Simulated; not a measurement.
**AlP: from supercell energies to defect levels (Fe on the Al site)**

Level of theory: DFT PBE, scalar-relativistic, plane waves, PAW. Settings: 420 eV cutoff, 2×2×2 k-mesh, Gaussian smearing of 0.01 eV, collinear spin.

Host crystal, relaxed:

```
Al P
1.0
     3.88762    0.00000    0.00000
    -1.94381    3.36678    0.00000
     0.00000    0.00000    6.38084
Al P
2 2
Direct
  0.33333 0.66667 0.00005
  0.66667 0.33333 0.50005
  0.33333 0.66667 0.37495
  0.66667 0.33333 0.87495
```

The Fe on the Al site was set at (0.333, 0.667, 0.000) of the host cell, in a supercell of 16 sites (334 Å³), relaxed at fixed cell in each charge q. The host's Kohn–Sham gap is 1.96 eV and its static dielectric constant 10.5 (mean). For each charge: the supercell's free energy over the neutral one with q electrons exchanged at the valence band top, F(q) − F(0) + qE_v; the image-charge term; and the term that aligns the potential far from the defect with the host's.

```json
{"q": "+1", "F(q) − F(0) + qE_v (eV)": "-0.557", "image charge (eV)": "0.281", "alignment (eV)": "0.164"}
{"q": "0", "F(q) − F(0) + qE_v (eV)": "0.000", "image charge (eV)": "0.000", "alignment (eV)": "0.000"}
{"q": "-1", "F(q) − F(0) + qE_v (eV)": "0.920", "image charge (eV)": "0.281", "alignment (eV)": "-0.215"}
```

Task: Add the terms and find the levels between neighbouring charges, ε(q/q′) = [A(q′) − A(q)]/(q − q′), with and without the two corrections.

Result: A(q): -0.112 eV for +1, 0.000 eV for 0, 0.987 eV for -1.
| level | corrected (eV over E_v) | uncorrected (eV) |
| --- | --- | --- |
| (+1/0) | 0.11 | 0.56 |
| (0/-1) | 0.99 | 0.92 |

As a check, a point charge in a simple cubic cell of this volume has q²αe²/(2εL) = 0.281 q² eV (e² = 14.40 eV Å, α = 2.837, L = 6.94 Å); the shape of the real cell and the anisotropy of ε can change it somewhat. The term grows as q², so it pushes donor levels down and acceptor levels up. The program doubts the alignment for q = +1, -1, so levels beside it are uncertain by about that term.

Task: Which of these charges is lowest with the Fermi level at the valence band top, at mid-gap and at the conduction band bottom?

Result: The line A(q) + qE_F that lies lowest gives the charge: +1 at E_F = 0.00 eV, 0 at E_F = 0.98 eV, -1 at E_F = 1.96 eV. In charge 0, -1 the cell has partly filled levels, from a carrier spread over the host's bands, a defect level that the small cell broadens into a band, or a degenerate defect level that the symmetric start can't split, so the levels beside it are doubtful. Charges beyond those computed could lie lower near the band edges.

Task: The neutral defect forms at 2.25 eV with atoms taken from and returned to the elements. What are the formation energies at those three Fermi levels, and what share of sites would hold the defect at 1200 K with E_F at mid-gap, if the host still stood at that temperature?

Result: E_f = E_f(0) + A(q) + qE_F = 2.14, 2.25, 1.27 eV. In the dilute limit the share is exp(−E_f/k_BT) = exp(−2.249/0.1034) = 3.6×10⁻¹⁰, leaving out degeneracy and vibrational entropy. Both elements stand at their elemental potentials, a limit that the host or competing compounds often put out of reach. The small cell and the narrow Kohn–Sham gap leave errors of tenths of an eV or more, which change the share by orders of magnitude.

This wurtzite form isn't the usual stable structure of the compound.

Timing: 7 of the runs behind this needed 1.9 to 25 s of wall time each (median 18 s), on 1 to 4 threads of Arm Neoverse N1 (where recorded). Among them: PBE single point, 3 s on 4 threads; PBE relaxation (3 runs), 21 to 25 s each on 4 threads. Launch command of the longest: `dft run input.yaml --threads 4 --pin off --max-ram 8192MiB --backend cpu --events-out ev --progress --plain --runs-dir out`. This isn't a like-for-like benchmark. Some machines were shared, so the times are rough. The program was a development build.
